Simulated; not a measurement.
## Cs2PtI6, settings compared

Input:

```yaml
crystal:
  lattice:
    - [0.0, 5.712304, 5.712304]
    - [5.712304, 0.0, 5.712304]
    - [5.712304, 5.712304, 0.0]
  atoms:
    - { symbol: I, position: [0.7647, 0.2353, 0.2353] }
    - { symbol: I, position: [0.2353, 0.7647, 0.2353] }
    - { symbol: I, position: [0.2353, 0.7647, 0.7647] }
    - { symbol: I, position: [0.7647, 0.2353, 0.7647] }
    - { symbol: I, position: [0.2353, 0.2353, 0.7647] }
    - { symbol: I, position: [0.7647, 0.7647, 0.2353] }
    - { symbol: Cs, position: [0.25, 0.25, 0.25] }
    - { symbol: Cs, position: [0.75, 0.75, 0.75] }
    - { symbol: Pt, position: [0.0, 0.0, 0.0] }
  symmetry: { tolerance: 0.0003 }
kpoints:
  mp_grid: { grid: [3, 3, 3], shift: [0, 0, 0] }
magnetization:
  spin_polarized: false
scf:
  occupations: { method: fermi_dirac }
hamiltonian:
  pseudopotentials: { kind: paw }
  xc: pbe
basis:
  ecutwfc: 420
output:
  forces: true
  stress: true
  eigenvalues: true
```

Launch command:

```bash
dft run input.yaml --threads 1 --pin off --max-ram 2560MiB --backend cpu --events-out ev --progress --plain --runs-dir out
```

Origin of the cell: a database entry, scaled a little.

The smearing width isn't typed, so it takes its default of 0.1 eV.

Output of this run (shortened):

```
Pseudopotentials: kind: paw
Pseudopotential: I, paw, valence charge 17, recommended cutoff 420 eV (normal), I.paw
Pseudopotential: Cs, paw, valence charge 9, recommended cutoff 420 eV (normal), Cs.paw
Pseudopotential: Pt, paw, valence charge 18, recommended cutoff 420 eV (normal), Pt.paw
Functional definition: PBE
  exchange = pbe_x(kappa = kappa, mu = beta*pi^2/3)
  correlation = pbe_c(beta = beta)
Crystal: 9 atoms, lattice volume = 372.790 Å³
Basis set: ecut = 420 eV, 7391 PW (Γ), exchange–correlation on 108×108×108 points (8 copies of the dense FFT grid, shifted against one another)
Bands: 83, of which v1, the nominal top of the filled ones, is band 69 counted from 1 (68 counted from 0)
Symmetry: 48 space group operations
Space group: Fm-3m (ITA 225), of the structure as read, at distance tolerance 2.2e-3 Å
[… 7 lines left out …]
Initial density: superposition of atomic densities (neutral atoms: chi_scale 0, normalization atom), corrected by the library's trained network
Functional: x = pbe(κ = 0.804, μ = 0.219515), c = pbe(β = 0.066725)
SCF iter   1: F=—  HF=-68949.395841 eV  Δρ=8.15e-4  dr2=1.71e-3  defer=8
SCF iter   2: F=—  HF=-68949.401000 eV  Δρ=5.02e-4  dr2=1.73e-3  defer=9
SCF iter   3: F=—  HF=-68949.401247 eV  Δρ=3.10e-4  dr2=2.47e-4  defer=9
SCF iter   4: F=—  HF=-68949.401654 eV  Δρ=1.17e-4  dr2=5.30e-5  defer=2
SCF iter   5: F=—  HF=-68949.401619 eV  Δρ=3.47e-5  dr2=1.16e-5  defer=2
SCF iter   6: F=—  HF=-68949.401628 eV  Δρ=1.38e-5  dr2=2.17e-6  defer=2
SCF iter   7: F=-68949.401630 eV  HF=-68949.401630 eV  Δρ=3.21e-6  dr2=8.71e-8
SCF 1 converged in 7 iterations: F = -68949.401630 eV  dr2 = 8.71e-8
SCF converged after 7 iterations
Free energy (F): -68949.401630 eV
Harris-Foulkes:  -68949.401630 eV  (|F-HF|=1.25e-7)
Internal energy: -68949.387794 eV  (E = F + TS)
E sigma→0 (E₀):  -68949.394712 eV
Entropy (-TS):   -0.013836 eV (-1.537 meV/atom)
Fermi energy:    5.776563 eV
--- Per-component energies (eV) ---
  E_band       = -2811.180455
  E_kinetic    = 2055.874403
  E_local      = -18064.034721  (includes V_loc(G=0)·N_el)
  E_nonlocal   = -285.443944
  E_hartree    = 8818.811393
  E_xc         = -1379.065785
  E_vxc        = -1327.570052  (∫ρ·V_xc dr)
  E_paw        = -48484.030349  (= ΣΔE_a)
  E_vpaw       = -2827.625393  (= ΣTr[D̂ρ^β])
  E_aug_tail   = 0.000185  (compensation charges beyond the density's cutoff)
  E_ewald      = -11611.498976
  E_smearing   = -0.013836  (= −TS)
  Σ components = -68949.401630   (vs F -68949.401630, Δ=0.00e0)
--- Forces (eV/Å), atoms counted from 1 ---
  atom   1  I      0.189816    -0.000000     0.000000
  atom   2  I      0.000000     0.189816     0.000000
  atom   3  I     -0.189816     0.000000    -0.000000
  atom   4  I     -0.000000    -0.189816    -0.000000
  atom   5  I     -0.000000    -0.000000     0.189816
  atom   6  I     -0.000000    -0.000000    -0.189816
  atom   7  Cs    -0.000000     0.000000    -0.000000
  atom   8  Cs    -0.000000     0.000000     0.000000
  atom   9  Pt    -0.000000     0.000000    -0.000000
  max |Σ_I F_I| component: 5.55e-17 eV/Å
--- Stress (GPa, compression-positive) ---
        1.260565      -0.000000       0.000000
        0.000000       1.260565       0.000000
        0.000000      -0.000000       1.260565
  P = ⅓ Tr σ = 1.2606 GPa (12.606 kbar)
```

The same input was run again with these changes:

1. `scf.occupations.method` fermi_dirac → gaussian; `scf.occupations.width` default → 0.01; `hamiltonian.hubbard` default → { sites: [{ species: Pt, l: d, u_eff: 2.0 }], double_counting: amf }
2. `scf.mixing.algorithm` default → msr1; `scf.mixing.beta` default → 0.9
3. `scf.occupations.method` fermi_dirac → methfessel_paxton; `scf.occupations.width` default → 0.15
4. `scf.convergence.dr2_threshold` default → 0.0; `scf.max_iter` default → 60

```json
{"run": "base", "end": "converged", "SCF iterations": "7", "P (GPa)": "1.26", "max force component (eV/Å)": "0.190", "gap on mesh (eV)": "0.80", "moment (μB)": "–", "ΔE(σ→0) (meV/atom)": "0"}
{"run": "1", "end": "converged", "SCF iterations": "10", "P (GPa)": "1.31", "max force component (eV/Å)": "0.198", "gap on mesh (eV)": "0.84", "moment (μB)": "–", "ΔE(σ→0) (meV/atom)": "–"}
{"run": "2", "end": "converged", "SCF iterations": "7", "P (GPa)": "1.26", "max force component (eV/Å)": "0.190", "gap on mesh (eV)": "0.80", "moment (μB)": "–", "ΔE(σ→0) (meV/atom)": "0.00"}
{"run": "3", "end": "converged", "SCF iterations": "8", "P (GPa)": "1.26", "max force component (eV/Å)": "0.184", "gap on mesh (eV)": "0.79", "moment (μB)": "–", "ΔE(σ→0) (meV/atom)": "-0.50"}
{"run": "4", "end": "input refused", "SCF iterations": "0", "P (GPa)": "–", "max force component (eV/Å)": "–", "gap on mesh (eV)": "–", "moment (μB)": "–", "ΔE(σ→0) (meV/atom)": "–"}
```

Energies are compared only where functional, datasets, charge and starting cell are the same.

Caveats of the base run: no spin-orbit coupling, though heavy elements are present.

The base run ran for 7.9 s on 1 thread of Arm Neoverse V1, with other jobs on the host, peak memory 0.64 GiB, from the program's own first density.
